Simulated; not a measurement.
Method: DFT PBE, scalar-relativistic, plane waves, PAW. All cells share a 420 eV cutoff and Γ-centred k meshes spaced about 0.3 Å⁻¹ or finer (0.25 for metals, 2π included). No spin polarisation. Cell and atoms relax within the symmetry of the start, first on a coarse mesh.

One candidate of a structure search for Li5Sn2 was a random cell (I4), with a guessed size:

```yaml
crystal:
  lattice:
    - [-3.09522, 3.09522, 3.33195]
    - [3.09522, -3.09522, 3.33195]
    - [3.09522, 3.09522, -3.33195]
  atoms:
    - { symbol: Li, position: [0.10010, 0.19914, 0.58339] }
    - { symbol: Li, position: [0.61574, 0.51670, 0.41661] }
    - { symbol: Li, position: [0.19914, 0.61574, 0.09904] }
    - { symbol: Li, position: [0.51670, 0.10010, 0.90096] }
    - { symbol: Li, position: [0.84929, 0.84929, 0.00000] }
    - { symbol: Sn, position: [0.10963, 0.60963, 0.50000] }
    - { symbol: Sn, position: [0.60963, 0.10963, 0.50000] }
```

Problem. What does it relax into?

Solution. It goes from I4 at 18.2 Å³/atom to I4mm at 20.9 Å³/atom. Conventional cell: a = 6.773 Å, c = 6.389 Å. Around Li on a site of symmetry m lie 6 Li at 2.84–3.23 Å, 4 Sn at 2.89 Å and 2 Li at 3.70 Å; Li on a site of symmetry 4mm is surrounded by 8 Li at 2.84–3.01 Å and 4 Sn at 3.42 Å; Sn has 8 Li at 2.89 Å, 2 Sn at 3.19 Å and 2 Li at 3.42 Å.

```cif
data_structure
_symmetry_space_group_name_H-M 'P 1'
_symmetry_Int_Tables_number 1
_cell_length_a 5.7569
_cell_length_b 5.7569
_cell_length_c 5.7569
_cell_angle_alpha 107.936
_cell_angle_beta 107.936
_cell_angle_gamma 112.588
_cell_volume 146.55
loop_
_atom_site_label
_atom_site_type_symbol
_atom_site_fract_x
_atom_site_fract_y
_atom_site_fract_z
_atom_site_occupancy
Li1 Li 0.15521 0.15521 0.54641 1
Li2 Li 0.60880 0.60880 0.45359 1
Li3 Li 0.15521 0.60880 0.00000 1
Li4 Li 0.60880 0.15521 0.00000 1
Li5 Li 0.70848 0.70848 0.00000 1
Sn1 Sn 0.13186 0.63186 0.50000 1
Sn2 Sn 0.63186 0.13186 0.50000 1
```

Problem. Compare it with the best structure found for Li5Sn2 at this level.

Solution. It lies 143 meV/atom above the lowest cell, into which a cell as deposited in COD also relaxes. Space group R-3m (No. 166), trigonal, a = 4.717 Å, c = 19.779 Å. Li on a site of symmetry -3m has 8 Li at 2.88 Å and 6 Sn at 3.28 Å; Li on a site of symmetry 3m has 5 Li at 2.78–2.88 Å, 3 Sn at 2.92 Å, 3 Sn at 3.31 Å and 3 Li at 3.34 Å; Li on a second site of symmetry 3m is surrounded by 4 Sn at 2.77–2.87 Å, 4 Li at 2.78–2.88 Å and 6 Li at 3.31–3.34 Å; Sn has 7 Li at 2.77–2.92 Å, 1 Sn at 2.92 Å and 6 Li at 3.28–3.31 Å. Counting all near atoms (those within 1.25 times the shortest distance at each site; a plus sign parts nearer from farther groups; a slash parts the counts of unlike sites), the guess's end has Li 10/8+4, Sn 8+4 and the lowest cell has Li 8+6, Sn 8+6. The lowest cell has 18.2 Å³/atom and no gap on its mesh; the guess's end has none either.

The guess's end is held by its symmetry and can be a saddle point. Forms with larger cells weren't tried and may lie lower. Some types were kept out of the candidates beforehand, so the set may lack a known form.

Run times: 5 of the runs behind this (PBE cell relaxation; inputs of 7 atoms) needed 31 s to 3.8 min of wall time each (median 2.9 min), on one thread of Arm Neoverse V2. Launch command: `dft run input.yaml --threads 1 --pin off --max-ram 2560MiB --backend cpu --events-out ev --progress --plain --runs-dir out`. The hosts were shared with other jobs. The program was a development build.
